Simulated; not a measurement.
Molecular dynamics on a 2×2×1 supercell (12 atoms) of ZrSe2 (P-3m1), relaxed with r2SCAN+rVV10. Forces come from r2SCAN in a plane-wave code: constant energy and volume (NVE), velocities drawn at 1000 K, steps of 2 fs. Spin polarisation is off, nuclei are classical, and the run is far too short for thermal averages.

```yaml
crystal:
  lattice:
    - [7.5787710572, -1.0e-10, 0.0]
    - [-3.7893855285, 6.563408265, 0.0]
    - [0.0, 0.0, 6.1806783669]
  atoms:
    - { symbol: Zr, position: [0.0, 0.0, 0.0] }
    - { symbol: Se, position: [0.1666666667, 0.3333333333, 0.2537453252] }
    - { symbol: Se, position: [0.3333333333, 0.1666666667, 0.7462546748] }
    - { symbol: Zr, position: [0.0, 0.5, 0.0] }
    - { symbol: Se, position: [0.1666666667, 0.8333333333, 0.2537453252] }
    - { symbol: Se, position: [0.3333333333, 0.6666666667, 0.7462546748] }
    - { symbol: Zr, position: [0.5, 0.0, 0.0] }
    - { symbol: Se, position: [0.6666666667, 0.3333333333, 0.2537453252] }
    - { symbol: Se, position: [0.8333333333, 0.1666666667, 0.7462546748] }
    - { symbol: Zr, position: [0.5, 0.5, 0.0] }
    - { symbol: Se, position: [0.6666666667, 0.8333333333, 0.2537453252] }
    - { symbol: Se, position: [0.8333333333, 0.6666666667, 0.7462546748] }
kpoints:
  mp_grid: { grid: [3, 3, 2] }
hamiltonian:
  xc: r2scan
scf:
  occupations: { method: fermi_dirac, width: 0.086 }
md:
  ensemble: nve
  temperature: 1000
  timestep: 2.0
  n_steps: 30
  initial_velocities: maxwell_boltzmann
  seed: 4867
```

Run as `dft run input.yaml --threads 4 --pin off --max-ram 3686MiB --backend cpu --events-out ev --progress --plain --runs-dir out`. It ended after 7.6 min on 4 threads of Arm Neoverse N1, on a shared host; peak host memory 2 GiB.

| step | t (fs) | T (K) | free energy F from step 0 (meV/atom) | kinetic energy (meV/atom) | largest force (eV/Å) |
| --- | --- | --- | --- | --- | --- |
| 0 | 0 | 1000 | 0.0 | 118.5 | 0.05 |
| 1 | 2 | 995 | 0.5 | 118.0 | 0.17 |
| 2 | 4 | 983 | 2.0 | 116.5 | 0.29 |
| 3 | 6 | 963 | 4.4 | 114.1 | 0.42 |
| 4 | 8 | 935 | 7.7 | 110.8 | 0.54 |
| 5 | 10 | 900 | 11.8 | 106.7 | 0.68 |
| 6 | 12 | 860 | 16.6 | 101.9 | 0.82 |
| 7 | 14 | 814 | 22.1 | 96.4 | 0.96 |
| 8 | 16 | 763 | 28.1 | 90.4 | 1.11 |
| 9 | 18 | 709 | 34.6 | 84.0 | 1.26 |
| 10 | 20 | 652 | 41.3 | 77.2 | 1.41 |
| 11 | 22 | 594 | 48.2 | 70.3 | 1.56 |
| 12 | 24 | 535 | 55.2 | 63.4 | 1.70 |
| 13 | 26 | 477 | 62.0 | 56.6 | 1.84 |
| 14 | 28 | 422 | 68.6 | 50.0 | 1.97 |
| 15 | 30 | 370 | 74.8 | 43.8 | 2.09 |
| 16 | 32 | 322 | 80.5 | 38.1 | 2.20 |
| 17 | 34 | 279 | 85.6 | 33.0 | 2.30 |
| 18 | 36 | 242 | 90.0 | 28.6 | 2.38 |
| 19 | 38 | 211 | 93.5 | 25.1 | 2.45 |
| 20 | 40 | 188 | 96.3 | 22.3 | 2.50 |

The temperature goes from 1000 K to 188 K in 40 fs. The atoms start on their lattice sites with kinetic energy alone, so much of it first passes into potential energy. The conserved energy stays within 0.11 meV an atom. By the last step the atoms have moved 0.16 Å in the root mean square, the drift of the whole cell taken out, 0.24 Å at most. The job's limit cut the run after 20 of 30 steps.

Positions (Å) and forces (eV/Å) at step 20:
```
Zr   0.031   0.104  -0.027     0.901  -0.753   0.305
Se   0.174   2.160   1.723    -1.358  -0.039  -1.225
Se   1.959   1.076   4.620    -0.437  -0.068  -0.045
Zr  -1.876   3.127   0.024    -0.620   0.727   0.664
Se  -1.747   5.620   1.466    -1.747  -1.488   0.981
Se  -0.036   4.338   4.636    -0.702   0.124  -0.649
Zr   3.807  -0.003   0.041    -0.056   0.708  -0.589
Se   3.625   2.119   1.601     1.294   0.729  -0.593
Se   5.741   1.030   4.617    -0.186   0.756  -0.229
Zr   1.809   3.473  -0.078     1.331  -1.439   0.045
Se   1.772   5.336   1.605     0.893   0.917   0.286
Se   3.690   4.414   4.500     0.688  -0.175   1.050
```
